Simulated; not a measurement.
## Sensitivity of the gradients in VAgO3 to the input

This input was run with an electronic-structure code:

```yaml
crystal:
  lattice:
    - [5.2185, -4.9485, 0.0]
    - [5.2185, 4.9485, 0.0]
    - [-0.931131521, 0.0, 5.4530741872]
  atoms:
    - { symbol: V, position: [0.88659, 0.71475, 0.215] }
    - { symbol: V, position: [0.28525, 0.11341, 0.285] }
    - { symbol: V, position: [0.11341, 0.28525, 0.785] }
    - { symbol: V, position: [0.71475, 0.88659, 0.715] }
    - { symbol: Ag, position: [0.78453, 0.21547, 0.25] }
    - { symbol: Ag, position: [0.21547, 0.78453, 0.75] }
    - { symbol: Ag, position: [0.41108, 0.58892, 0.25] }
    - { symbol: Ag, position: [0.58892, 0.41108, 0.75] }
    - { symbol: O, position: [0.0923, 0.6367, 0.3312] }
    - { symbol: O, position: [0.3633, 0.9077, 0.1688] }
    - { symbol: O, position: [0.9077, 0.3633, 0.6688] }
    - { symbol: O, position: [0.6367, 0.0923, 0.8312] }
    - { symbol: O, position: [0.7354, 0.5434, 0.1715] }
    - { symbol: O, position: [0.4566, 0.2646, 0.3285] }
    - { symbol: O, position: [0.2646, 0.4566, 0.8285] }
    - { symbol: O, position: [0.5434, 0.7354, 0.6715] }
    - { symbol: O, position: [0.8034, 0.9032, 0.4265] }
    - { symbol: O, position: [0.0968, 0.1966, 0.0735] }
    - { symbol: O, position: [0.1966, 0.0968, 0.5735] }
    - { symbol: O, position: [0.9032, 0.8034, 0.9265] }
kpoints:
  mp_grid: { grid: [4, 4, 5] }
scf:
  occupations: { method: fermi_dirac, width: 0.02 }
hamiltonian:
  xc: pbe
  pseudopotentials: { kind: paw }
output:
  forces: true
  stress: true
  populations: true
  efg:
    quadrupole_moments_barn: { V: -0.052, O: -0.02558 }
    contact_densities: true
total_charge: 1
```

```sh
dft run input.yaml --threads 1 --pin off --max-ram 3072MiB --backend cpu --events-out ev --progress --plain --runs-dir out
```

It converged. Of its output the block on the nuclei alone is shown, without the SCF iterations, energies, forces and stress (one atom of each set):

```
--- PAW observables at the nuclei: V_zz in 10²¹ V/m², potentials from the cell's mean, atoms counted from 1 ---
  atom   1  V  V_zz =    -4.049284   η = 0.4515   by run symmetry: allowed   C_q = +5.0914 MHz
            electrostatic potential = -2687.988457 V   contact ρ = 66018.851982 e/Å³
  atom   5  Ag V_zz =    -3.515486   η = 0.1427   by run symmetry: allowed
            electrostatic potential = -7474.536565 V   contact ρ = 948332.402829 e/Å³
  atom   7  Ag V_zz =    -2.983949   η = 0.5768   by run symmetry: allowed
            electrostatic potential = -7474.295048 V   contact ρ = 948339.278697 e/Å³
  atom   9  O  V_zz =    -3.752987   η = 0.2293   by run symmetry: allowed   C_q = +2.3213 MHz
            electrostatic potential = -622.384042 V   contact ρ = 2160.669350 e/Å³
  atom  13  O  V_zz =    -2.133052   η = 0.6069   by run symmetry: allowed   C_q = +1.3193 MHz
            electrostatic potential = -622.228787 V   contact ρ = 2160.424491 e/Å³
  atom  17  O  V_zz =    -3.983895   η = 0.2170   by run symmetry: allowed   C_q = +2.4641 MHz
            electrostatic potential = -621.975429 V   contact ρ = 2158.158409 e/Å³
```

Question: Can these gradients be trusted, and how do they compare with a run on standard settings?

Answer: Only as results of these settings. Against the standard input the change is `total_charge`: not typed → 1. A site carries the number of its first atom; V_zz in 10²¹ V/m².

```
site  V_zz standard  η standard  V_zz here  η here
   V          -4.08        0.46      -4.05    0.45
 Ag5           1.17        0.25      -3.52    0.14
 Ag7           3.97        0.22      -2.98    0.58
  O9          -4.13        0.12      -3.75    0.23
 O13          -2.90        0.14      -2.13    0.61
 O17          -3.85        0.35      -3.98    0.22
```

The largest change of V_zz is on Ag7, from 3.97 to -2.98. In per cent, |V_zz| changes by -1 on V, -27 to +3 on O (all sites that start above 2, bar those whose gradient vanishes or changes sign or whose main axis turns by over 40°). Where |V_zz| stays above 0.1 and the axes keep their order, η moves most on O13, from 0.14 to 0.61. On Ag7, Ag5 V_xx and V_yy change places (or their axes turn by over 50°), so the two values of η hide a larger change. V_zz changes sign on Ag7 (axis turned by 29°), Ag5 (axis turned by 34°). The changed cell holds a charge of +1 on a uniform background, so it isn't the neutral crystal. It has an odd number of electrons and no spin polarisation, so the extra carrier is shared by both spins and spread out, where a real one carries spin and can localise. At these positions the changed run has forces up to 1.1 eV/Å, so its atoms aren't at their own equilibrium. The gap no longer holds the Fermi energy in the changed run, so its gradients also hang on the k-mesh and the smearing. SCF iterations: 10 and 16.

On the reference run: The largest force is 0.6 eV/Å, so the atoms aren't at the calculated equilibrium and relaxing them would move these values. Without spin–orbit coupling (the program notes it for Ag) the gradients can shift by some per cent, and by up to a factor of two, as the program warns.

Run times: of two timed runs behind this (inputs of 20 atoms), the shorter took 68 s of wall time and the longer 82 s, on one thread of AMD EPYC 7R13 (Zen 3). The hosts were shared, and the program was a development build.
